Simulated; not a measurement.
**Hf on a Ti site in TiO2**

All numbers are calculated (PBE, no spin polarisation, no spin-orbit coupling; PAW set soft_2, 420 eV, k-mesh 2×2×2 shifted by half a step), not measured.

The relaxed host crystal (Kohn–Sham gap 2.12 eV):

```
CELL_PARAMETERS angstrom
-1.89960 1.89960 4.84887
1.89960 -1.89960 4.84887
1.89960 1.89960 -4.84887
ATOMIC_POSITIONS crystal
Ti 0.00000 0.00000 0.00000
Ti 0.75000 0.25000 0.50000
O 0.95648 0.45648 0.50000
O 0.20648 0.20648 0.00000
O 0.54352 0.04352 0.50000
O 0.79352 0.79352 0.00000
```

Supercell of 30 atoms, rows of the matrix [[-1,0,-2],[0,-2,-1],[-1,1,1]] times the cell vectors; Hf on a Ti site at (0.000, 0.000, 0.000) in fractions of the cell above. Atoms are relaxed at the host's cell.

Task: How does the lattice relax around the defect, and where do the electrons go?

Result: Distances from the Hf atom (Å), by shell of the perfect crystal:

```csv
shell,perfect crystal,"relaxed, charge 0"
6 O,1.96 (1.95 to 2.00),2.05 (2.03 to 2.10)
```

| charge | gap of the cell on the mesh (eV) | carriers |
| --- | --- | --- |
| 0 | 2.43 | none in the bands |

On this mesh the host's own supercell has a gap of 2.32 eV.

Formation energy of the neutral defect: -0.90 eV, taking atoms from and to the elements' standard states (no corrections for gases), so it belongs to those chemical potentials alone.

A negative value doesn't mean that the atoms enter by themselves: with the elements as reservoirs, compounds of them would form first.

Relaxed cell at charge 0:

```
TiO2 Hf_Ti charge 0
1.0
    -1.8996   -5.6988    4.8489
    -5.6988    1.8996   -4.8489
     5.6988   -1.8996   -4.8489
Hf Ti O
1 9 20
Direct
  0.4000 0.8000 0.6000
  0.0043 0.9990 0.0031
  0.1958 0.3969 0.8012
  0.7957 0.5988 0.1946
  0.6042 0.2054 0.4010
  0.5001 0.2554 0.7513
  0.0959 0.4446 0.1446
  0.2999 0.8512 0.9554
  0.9000 0.0500 0.3500
  0.7041 0.6487 0.5488
  0.5000 0.0556 0.5430
  0.0989 0.2403 0.9420
  0.3000 0.6430 0.7556
  0.9000 0.8421 0.1421
  0.7011 0.4431 0.3414
  0.4000 0.5830 0.3830
  0.0046 0.7911 0.7948
  0.1991 0.1976 0.5921
  0.7954 0.3902 0.9864
  0.6009 0.9930 0.1985
  0.4983 0.4580 0.9569
  0.0874 0.6444 0.3444
  0.3017 0.0586 0.1597
  0.9000 0.2579 0.5579
  0.7126 0.8570 0.7570
  0.4000 0.0170 0.8170
  0.9945 0.2015 0.2024
  0.1962 0.6052 0.0098
  0.8055 0.8079 0.4070
  0.6038 0.4136 0.6089
```

Caveats: semilocal functionals make gaps too small, which shifts levels too; small supercell, so energies and levels can be off by tenths of an eV; the atoms kept the symmetry of the start, so a distorted state could lie lower.

Hafnium replaces titanium isovalently: both are group 4 metals in the tetravalent state with an empty d shell, so the neutral substitution leaves no carriers in the bands. The main response is structural. The mean Hf–O distance in the first shell grows from 1.96 to 2.05 Å, as expected for the larger Hf ion, whose size the lanthanide contraction reduces but doesn't bring down to that of Ti. Because the cell is held at the host's size, the surrounding lattice probably limits this expansion.

On the same mesh the gap rises from 2.32 to 2.43 eV. This suggests that Hf, whose 5d states lie above the Ti 3d states forming the conduction-band edge, interrupts the coupling between Ti sites; local strain may contribute as well. The negative formation energy fits the strong affinity of Hf for oxygen, but it doesn't establish solubility in TiO2, which depends on the balance with HfO2. Nor does the wider gap at this concentration imply a similar shift for dilute Hf.

Run times: 4 of the runs behind this (inputs of 6 to 30 atoms) took 1.9 to 40 s of wall time each, on 8 threads of Arm Neoverse V1. Of these: PBE single point (30 atoms), 1.9 s; PBE cell relaxation (6 atoms), 13 s; PBE relaxation (30 atoms), 40 s. Launch command: `dft run input.yaml --threads 8 --pin off --max-ram 16384MiB --backend cpu --events-out ev --progress --plain --runs-dir out`. Each time covers all that its run computed. The machines were shared, so the times are rough. The program was a development build.
